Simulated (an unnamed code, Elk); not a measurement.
Files that Elk wrote for ThIn₃, in atomic units. Method: DFT, PBE, all-electron APW+lo, Dirac cores, scalar-relativistic bands (Elk 11.2.3 with local patches).

```xyz
4
Lattice="4.9600 0.0000 0.0000 0.0000 4.9600 0.0000 0.0000 0.0000 4.9600" Properties=species:S:1:pos:R:3 pbc="T T T"
Th    0.0000    0.0000    0.0000
In    0.0000    2.4800    2.4800
In    2.4800    0.0000    2.4800
In    2.4800    2.4800    0.0000
```

The geometry is COD entry 1539567, unchecked; take it as a test cell.

Sampling and basis: a Γ-centred 7×7×7 k mesh, Fermi–Dirac smearing of 0.0816 eV, R·Kmax = 8 on the mean sphere radius, lmax = 10, no spin polarisation; local orbitals for empty d or f shells were added to the species files; the unnamed code's LAPW agrees with Elk's plain run of this crystal in finding no gap (where the two part, Elk's levels and gaps are left out).

EFG.OUT

```
(electric field gradient tensor is in Cartesian coordinates)
Species :    1 (Th), atom :    1
 EFG tensor :
 -0.1013972284E-15 -0.1960372406E-16  0.8183978555E-16
 -0.1960372406E-16 -0.1957496106E-15 -0.2545864103E-16
  0.8183978555E-16 -0.2545864103E-16  0.2971468390E-15
 trace :   0.9170508023E-29
 eigenvalues :
 -0.1998488267E-15 -0.1150716557E-15  0.3149204824E-15
Species :    2 (In), atom :    1
 EFG tensor :
  -1.250562324     -0.4321620679E-16 -0.8799944093E-16
 -0.4321620679E-16  0.6252811619     -0.3351728615E-18
 -0.8799944093E-16 -0.3351728615E-18  0.6252811619    
 trace :   0.4662936703E-14
 eigenvalues :
  -1.250562324      0.6252811619      0.6252811619    
Species :    2 (In), atom :    2
 EFG tensor :
  0.6252811619      0.3236769775E-15 -0.2402553168E-16
  0.3236769775E-15  -1.250562324     -0.5855720297E-16
 -0.2402553168E-16 -0.5855720297E-16  0.6252811619    
 trace :   0.3985700658E-13
 eigenvalues :
  -1.250562324      0.6252811619      0.6252811619    
Species :    2 (In), atom :    3
 EFG tensor :
  0.6252811619      0.2806692268E-16 -0.4935727279E-16
  0.2806692268E-16  0.6252811619      0.3373297536E-15
 -0.4935727279E-16  0.3373297536E-15  -1.250562324    
 trace :   0.5995204333E-14
 eigenvalues :
  -1.250562324      0.6252811619      0.6252811619
```

LINENGY.OUT

```
Species : 1 (Th), atom : 1
 APW functions :
  l = 0, energy derivative = 0 :   0.1500000000    
  l = 1, energy derivative = 0 :   0.1500000000    
  l = 2, energy derivative = 0 :   0.1500000000    
  l = 3, energy derivative = 0 :   0.1500000000    
  l = 4, energy derivative = 0 :   0.1500000000    
  l = 5, energy derivative = 0 :   0.1500000000    
  l = 6, energy derivative = 0 :   0.1500000000    
  l = 7, energy derivative = 0 :   0.1500000000    
  l = 8, energy derivative = 0 :   0.1500000000    
  l = 9, energy derivative = 0 :   0.1500000000    
  l = 10, energy derivative = 0 :   0.1500000000    
 local-orbital functions :
  l.o. = 1, l = 0, energy derivative = 0 :   0.1500000000    
  l.o. = 1, l = 0, energy derivative = 1 :   0.1500000000    
  l.o. = 2, l = 1, energy derivative = 0 :   0.1500000000    
  l.o. = 2, l = 1, energy derivative = 1 :   0.1500000000    
  l.o. = 3, l = 2, energy derivative = 0 :   0.1500000000    
  l.o. = 3, l = 2, energy derivative = 1 :   0.1500000000    
  l.o. = 4, l = 2, energy derivative = 0 :   0.1500000000    
  l.o. = 4, l = 2, energy derivative = 0 :   -2.873491385    
  l.o. = 5, l = 0, energy derivative = 0 :   0.1500000000    
  l.o. = 5, l = 0, energy derivative = 0 :   -1.239147375    
  l.o. = 6, l = 1, energy derivative = 0 :   0.1500000000    
  l.o. = 6, l = 1, energy derivative = 0 :  -0.3964560114    
  l.o. = 7, l = 3, energy derivative = 0 :   0.5000000000    
  l.o. = 7, l = 3, energy derivative = 1 :   0.5000000000    
Species : 2 (In), atom : 1
 APW functions :
  l = 0, energy derivative = 0 :   0.1500000000    
  l = 1, energy derivative = 0 :   0.1500000000    
  l = 2, energy derivative = 0 :   0.1500000000    
  l = 3, energy derivative = 0 :   0.1500000000    
  l = 4, energy derivative = 0 :   0.1500000000    
  l = 5, energy derivative = 0 :   0.1500000000    
  l = 6, energy derivative = 0 :   0.1500000000    
  l = 7, energy derivative = 0 :   0.1500000000    
  l = 8, energy derivative = 0 :   0.1500000000    
  l = 9, energy derivative = 0 :   0.1500000000    
  l = 10, energy derivative = 0 :   0.1500000000    
 local-orbital functions :
  l.o. = 1, l = 0, energy derivative = 0 :   0.1500000000    
  l.o. = 1, l = 0, energy derivative = 1 :   0.1500000000    
  l.o. = 2, l = 1, energy derivative = 0 :   0.1500000000    
  l.o. = 2, l = 1, energy derivative = 1 :   0.1500000000    
  l.o. = 3, l = 2, energy derivative = 0 :   0.1500000000    
  l.o. = 3, l = 2, energy derivative = 1 :   0.1500000000    
  l.o. = 4, l = 1, energy derivative = 0 :   0.1500000000    
  l.o. = 4, l = 1, energy derivative = 0 :   -2.463554770    
  l.o. = 5, l = 2, energy derivative = 0 :   0.1500000000    
  l.o. = 5, l = 2, energy derivative = 0 :  -0.2734555322    
Species : 2 (In), atom : 2
 APW functions :
  l = 0, energy derivative = 0 :   0.1500000000    
  l = 1, energy derivative = 0 :   0.1500000000    
  l = 2, energy derivative = 0 :   0.1500000000    
  l = 3, energy derivative = 0 :   0.1500000000    
  l = 4, energy derivative = 0 :   0.1500000000    
  l = 5, energy derivative = 0 :   0.1500000000    
  l = 6, energy derivative = 0 :   0.1500000000    
  l = 7, energy derivative = 0 :   0.1500000000    
  l = 8, energy derivative = 0 :   0.1500000000    
  l = 9, energy derivative = 0 :   0.1500000000    
  l = 10, energy derivative = 0 :   0.1500000000    
 local-orbital functions :
  l.o. = 1, l = 0, energy derivative = 0 :   0.1500000000    
  l.o. = 1, l = 0, energy derivative = 1 :   0.1500000000    
  l.o. = 2, l = 1, energy derivative = 0 :   0.1500000000    
  l.o. = 2, l = 1, energy derivative = 1 :   0.1500000000    
  l.o. = 3, l = 2, energy derivative = 0 :   0.1500000000    
  l.o. = 3, l = 2, energy derivative = 1 :   0.1500000000    
  l.o. = 4, l = 1, energy derivative = 0 :   0.1500000000    
  l.o. = 4, l = 1, energy derivative = 0 :   -2.463554770    
  l.o. = 5, l = 2, energy derivative = 0 :   0.1500000000    
  l.o. = 5, l = 2, energy derivative = 0 :  -0.2734555322    
Species : 2 (In), atom : 3
 APW functions :
  l = 0, energy derivative = 0 :   0.1500000000    
  l = 1, energy derivative = 0 :   0.1500000000    
  l = 2, energy derivative = 0 :   0.1500000000    
  l = 3, energy derivative = 0 :   0.1500000000    
  l = 4, energy derivative = 0 :   0.1500000000    
  l = 5, energy derivative = 0 :   0.1500000000    
  l = 6, energy derivative = 0 :   0.1500000000    
  l = 7, energy derivative = 0 :   0.1500000000    
  l = 8, energy derivative = 0 :   0.1500000000    
  l = 9, energy derivative = 0 :   0.1500000000    
  l = 10, energy derivative = 0 :   0.1500000000    
 local-orbital functions :
  l.o. = 1, l = 0, energy derivative = 0 :   0.1500000000    
  l.o. = 1, l = 0, energy derivative = 1 :   0.1500000000    
  l.o. = 2, l = 1, energy derivative = 0 :   0.1500000000    
  l.o. = 2, l = 1, energy derivative = 1 :   0.1500000000    
  l.o. = 3, l = 2, energy derivative = 0 :   0.1500000000    
  l.o. = 3, l = 2, energy derivative = 1 :   0.1500000000    
  l.o. = 4, l = 1, energy derivative = 0 :   0.1500000000    
  l.o. = 4, l = 1, energy derivative = 0 :   -2.463554770    
  l.o. = 5, l = 2, energy derivative = 0 :   0.1500000000    
  l.o. = 5, l = 2, energy derivative = 0 :  -0.2734555322
```

EVALCORE.OUT

```
Species :    1 (Th), atom :    1
 n =  1, l =  0, k =  1 :   -4035.314937    
 n =  2, l =  0, k =  1 :   -747.0891390    
 n =  2, l =  1, k =  1 :   -719.6862476    
 n =  2, l =  1, k =  2 :   -593.4521241    
 n =  3, l =  0, k =  1 :   -186.8675307    
 n =  3, l =  1, k =  1 :   -174.4619733    
 n =  3, l =  1, k =  2 :   -145.5465021    
 n =  3, l =  2, k =  2 :   -125.8194347    
 n =  3, l =  2, k =  3 :   -119.8895148    
 n =  4, l =  0, k =  1 :   -46.64326080    
 n =  4, l =  1, k =  1 :   -41.10012798    
 n =  4, l =  1, k =  2 :   -33.64784037    
 n =  4, l =  2, k =  2 :   -24.79446278    
 n =  4, l =  2, k =  3 :   -23.41687570    
 n =  4, l =  3, k =  3 :   -11.80503122    
 n =  4, l =  3, k =  4 :   -11.45380031    
 n =  5, l =  0, k =  1 :   -9.918266756    
 n =  5, l =  1, k =  1 :   -7.811216337    
 n =  5, l =  1, k =  2 :   -6.104468393    
Species :    2 (In), atom :    1
 n =  1, l =  0, k =  1 :   -1018.926792    
 n =  2, l =  0, k =  1 :   -152.1831462    
 n =  2, l =  1, k =  1 :   -141.8894074    
 n =  2, l =  1, k =  2 :   -134.1393650    
 n =  3, l =  0, k =  1 :   -28.55412851    
 n =  3, l =  1, k =  1 :   -24.40081557    
 n =  3, l =  1, k =  2 :   -23.00081238    
 n =  3, l =  2, k =  2 :   -15.65765750    
 n =  3, l =  2, k =  3 :   -15.37080991    
 n =  4, l =  0, k =  1 :   -3.989843389    
Species :    2 (In), atom :    2
 n =  1, l =  0, k =  1 :   -1018.926792    
 n =  2, l =  0, k =  1 :   -152.1831462    
 n =  2, l =  1, k =  1 :   -141.8894074    
 n =  2, l =  1, k =  2 :   -134.1393650    
 n =  3, l =  0, k =  1 :   -28.55412851    
 n =  3, l =  1, k =  1 :   -24.40081557    
 n =  3, l =  1, k =  2 :   -23.00081238    
 n =  3, l =  2, k =  2 :   -15.65765750    
 n =  3, l =  2, k =  3 :   -15.37080991    
 n =  4, l =  0, k =  1 :   -3.989843389    
Species :    2 (In), atom :    3
 n =  1, l =  0, k =  1 :   -1018.926792    
 n =  2, l =  0, k =  1 :   -152.1831462    
 n =  2, l =  1, k =  1 :   -141.8894074    
 n =  2, l =  1, k =  2 :   -134.1393650    
 n =  3, l =  0, k =  1 :   -28.55412851    
 n =  3, l =  1, k =  1 :   -24.40081557    
 n =  3, l =  1, k =  2 :   -23.00081238    
 n =  3, l =  2, k =  2 :   -15.65765750    
 n =  3, l =  2, k =  3 :   -15.37080991    
 n =  4, l =  0, k =  1 :   -3.989843389
```

**Question.** The reference level, the Fermi level, lies at 0.24468 Ha. How far below it, in eV, is the 3p1/2 level of the first atom?

**Answer.** 4754.0 eV.

Wall time with 4 atoms in the input: unnamed code, 24 s on one thread (processor not recorded). The unnamed code was a development build.
